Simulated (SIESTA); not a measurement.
Input of a SIESTA 5.4.2 run:

File CuNiPd.fdf:

```
SystemName                      CuNiPd
SystemLabel                     CuNiPd
NumberOfSpecies                 3
NumberOfAtoms                   3
%block ChemicalSpeciesLabel
  1  46 Pd
  2  29 Cu
  3  28 Ni
%endblock ChemicalSpeciesLabel

LatticeConstant                 1.0 Ang
%block LatticeVectors
     2.6591885530     0.0000000000     0.0000000000
    -1.3295942765     2.3029248404     0.0000000000
     0.0000000000     0.0000000000     6.3528230000
%endblock LatticeVectors
AtomicCoordinatesFormat         Fractional
%block AtomicCoordinatesAndAtomicSpecies
     0.3333333333     0.6666666667     0.6649930000  1  Pd
     0.0000000000     0.0000000000     0.0127320000  2  Cu
     0.6666666667     0.3333333333     0.3222740000  3  Ni
%endblock AtomicCoordinatesAndAtomicSpecies

%block kgrid.MonkhorstPack
   11   0   0  0.0
    0  11   0  0.0
    0   0   4  0.0
%endblock kgrid.MonkhorstPack
XC.Functional                   GGA
XC.Authors                      PBEsol
PAO.BasisSize                   DZP
PAO.EnergyShift                 0.003 Ry
Mesh.Cutoff                     800 Ry
Spin                            polarized
%block DM.InitSpin
    1   0.000
    2   0.600
    3   1.000
%endblock DM.InitSpin
OccupationFunction              FD
ElectronicTemperature           0.05 eV
MaxSCFIterations                200
SCF.MustConverge                false
SCF.Mixer.Method                Pulay
SCF.Mixer.Weight                0.1
SCF.Mixer.History               10
SCF.DM.Tolerance                5.0e-05
SCF.H.Tolerance                 1.0e-03 eV
WriteForces                     true
Charge.Mulliken                 end
BandLinesScale                  ReciprocalLatticeVectors
%block BandLines
    1    0.000000   0.000000   0.000000  \Gamma
   12    0.500000   0.000000   0.000000  M
    7    0.333333   0.333333   0.000000  K
   14    0.000000   0.000000   0.000000  \Gamma
    4    0.000000   0.000000   0.500000  A
   12    0.500000   0.000000   0.500000  L
    7    0.333333   0.333333   0.500000  H
   14    0.000000   0.000000   0.500000  A
    1    0.500000   0.000000   0.500000  L
    4    0.500000   0.000000   0.000000  M
    1    0.333333   0.333333   0.000000  K
    4    0.333333   0.333333   0.500000  H
%endblock BandLines
%block PAO.Basis
  Pd 5
  n=4 0 2
    2.827 0.000
  n=5 0 2
    8.651 0.000
  n=4 1 2
    3.241 0.000
  n=5 1 1
    8.651
  n=4 2 2
    5.842 0.000
  Cu 5
  n=3 0 2
    2.374 0.000
  n=4 0 2
    7.224 0.000
  n=3 1 2
    2.662 0.000
  n=4 1 1
    7.224
  n=3 2 2
    4.908 0.000
  Ni 5
  n=3 0 2
    2.437 0.000
  n=4 0 2
    7.067 0.000
  n=3 1 2
    2.721 0.000
  n=4 1 1
    7.067
  n=3 2 2
    4.466 0.000
%endblock PAO.Basis
```

Potentials or basis: PseudoDojo 0.4 standard (PBEsol files), DZP (energy shift 0.003 Ry; two zetas on semicore shells).

Command:

```sh
$ siesta CuNiPd.fdf > CuNiPd.out 2>&1
```

Question: Predict the largest force.

Answer: 0.222 eV/Å.

Question: Predict the site moments.

Answer: Pd +0.08; Cu -0.01; Ni +0.60 μB.

Forces in eV/Å, atoms in the order of the input:
```
Pd   0.000  0.000 -0.056
Cu   0.000  0.000 -0.164
Ni   0.000  0.000  0.222
```

Timing: the PBEsol band structure behind this (3 atoms in its input) needed 3.9 min (wall time) on one thread of Intel Xeon Platinum 8488C (Sapphire Rapids). The host was shared with other jobs, which can slow a run.
